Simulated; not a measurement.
Relaxing an invented NiGe structure

The calculation used DFT PBE, scalar-relativistic, plane waves, PAW. Cutoff 420 eV, Gaussian smearing, Γ-centred meshes. Cell and atoms relax first on a coarse mesh, the cell is then made exact in the group found at 0.06 to 0.08 Å, and last on a converged mesh; the steps can't lower the symmetry of their start. Collinear spin, starting moments Ni 2.0 μB; the moments died out early, so the last step has no spin.

The guess for NiGe was made by a generator: species swapped into a database cell of FePt (P4/mmm, No. 123), with Ni on the Fe sites and Ge on the Pt sites. The dimensions are guesses.

Space group P4/mmm (No. 123). a = 2.785 Å, b = 2.785 Å, c = 3.804 Å, α = 90.00°, β = 90.00°, γ = 90.00°
```csv
atom,site,symmetry,x,y,z
Ni,1a,4/mmm,0.0000,0.0000,0.0000
Ge,1d,4/mmm,0.5000,0.5000,0.5000
```

Energies over the elements count from the elements' standard structures at the same level, with no fitted energy shifts.

Task: Describe the relaxed structure.

Result: The symmetry goes from P4/mmm (No. 123) to Pm-3m (No. 221). The end has the caesium chloride type. The volume per atom shrinks by 10.6 %, from 14.8 to 13.2 Å³. The shortest distance goes from 2.74 Å (Ni–Ge) to 2.58 Å (Ni–Ge). Conventional cell: a = 2.977 Å. Ni has 8 Ge at 2.58 Å and 6 Ni at 2.98 Å; Ge is surrounded by 8 Ni at 2.58 Å and 6 Ge at 2.98 Å.

```
Ni Ge
1.0
     2.97693    0.00000    0.00000
     0.00000    2.97693    0.00000
     0.00000    0.00000    2.97693
Ni Ge
1 1
Direct
  0.00000 0.00000 0.00000
  0.50000 0.50000 0.50000
```

Task: Give its energy and gap.

Result: The formation energy is −0.06 eV/atom. The gap on the 14×14×16 mesh of the 2-atom cell is 0 eV (a metal).

The last run used Gaussian smearing of 0.10 eV. The end has P4/mmm (No. 123) at a tolerance of 0.01 Å; the cell shown is made exact in the group found at 0.05 Å. Trial moments died out on the coarse mesh, so the last step has no spin; another magnetic start might hold. A structure relaxed within its symmetry needn't be a true minimum. Another cell of the same search, in P6_3/mmc, lies 219 meV/atom lower, so this cell isn't the stable form at this level. A cell as deposited in COD, relaxed alike (Pnma), lies 29 meV/atom below the lowest cell that the search refined.

Time and hardware: 4 of the runs behind this (PBE cell relaxation; inputs of 2 to 8 atoms) took 41 s to 5.4 min of wall time each, on one thread of Arm Neoverse V1. Launch command: `dft run input.yaml --threads 1 --pin off --max-ram 2560MiB --backend cpu --events-out ev --progress --plain --runs-dir out`. The hosts were shared, and the program was a development build.
